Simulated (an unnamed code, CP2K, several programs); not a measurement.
Energy against volume for Cs₂O₂ (Immm) from a database structure, at fixed shape and fractional coordinates, computed by several methods (PBE and r2SCAN, where shown, with plane waves in the unnamed code); the cell shown is that of r2SCAN. With free coordinates or axes held, a curve is too stiff, and on another method's shape its minimum isn't the method's own volume. Space group Immm (No. 71), orthorhombic; a = 4.316 Å, b = 6.456 Å, c = 7.548 Å in the conventional setting, 26.29 Å³ an atom. Cs has 6 O at 2.94–3.13 Å; O has 1 O at 1.50 Å and 6 Cs at 2.94–3.13 Å. Calculated for a static, non-magnetic cell. Energies count from each curve's lowest point; fits are third-order Birch-Murnaghan.

```
Cs O
1.0
    -2.15795    3.22788    3.77416
     2.15795   -3.22788    3.77416
     2.15795    3.22788   -3.77416
Cs O
2 2
Direct
  0.25415 0.25415 0.00000
  0.74585 0.74585 0.00000
  0.61592 0.00000 0.61592
  0.38408 0.00000 0.38408
```

r2SCAN, on the shape of its own relaxed cell:
```
V (Å³/atom)  E (meV/atom)
     24.712         11.62
     25.501          2.75
     26.289          0.00
     27.078          2.41
     27.867          9.15
```
V₀ = 26.29 Å³ an atom and B₀ = 35 GPa.

**Question.** PBE/DZVP (CP2K), on the shape of the cell shown, gives
```csv
V (Å³/atom),E (meV/atom)
23.135,94.88
24.712,33.98
26.289,5.28
27.867,0.00
29.444,11.30
```
What equilibrium volume and bulk modulus follow?

**Answer.** V₀ = 27.51 Å³ an atom and B₀ = 32 GPa.

PBE, on the shape of its own relaxed cell:
```csv
V (Å³/atom),E (meV/atom)
25.905,10.06
26.731,2.34
27.558,0.00
28.385,2.13
29.212,8.05
```
V₀ = 27.55 Å³ an atom and B₀ = 29 GPa.

light PBE (260 eV, its own mesh), on the shape of the cell shown:

| V (Å³/atom) | E (meV/atom) |
| --- | --- |
| 24.186 | 49.04 |
| 25.238 | 20.34 |
| 26.289 | 4.04 |
| 27.341 | 0.00 |
| 28.392 | 3.64 |
| 29.444 | 6.62 |

The points scatter about a smooth fit, as a low cutoff and a light mesh can make them, so no fit is quoted.

PBE/SZV (CP2K), on the shape of the cell shown:
```tsv
V (Å³/atom)	E (meV/atom)
23.135	564.29
24.712	356.10
26.289	200.99
27.867	85.63
29.444	0.00
```
This method gives a far smaller gap than DFT in a full basis, or none.
The lowest point is an end point, so the minimum isn't bracketed.

The runs are scalar-relativistic, without spin-orbit coupling.

Wall times with 4 atoms in the input, where recorded: PBE single point in the unnamed code (11 runs), 0.87 to 3.4 s each; r2SCAN single point in the unnamed code (5 runs), 7.7 to 9.3 s each. They ran on 2 threads of Arm Neoverse V1. Each time covers all that its run computed. The hosts were shared, so the times are rough. The unnamed code was a development build.
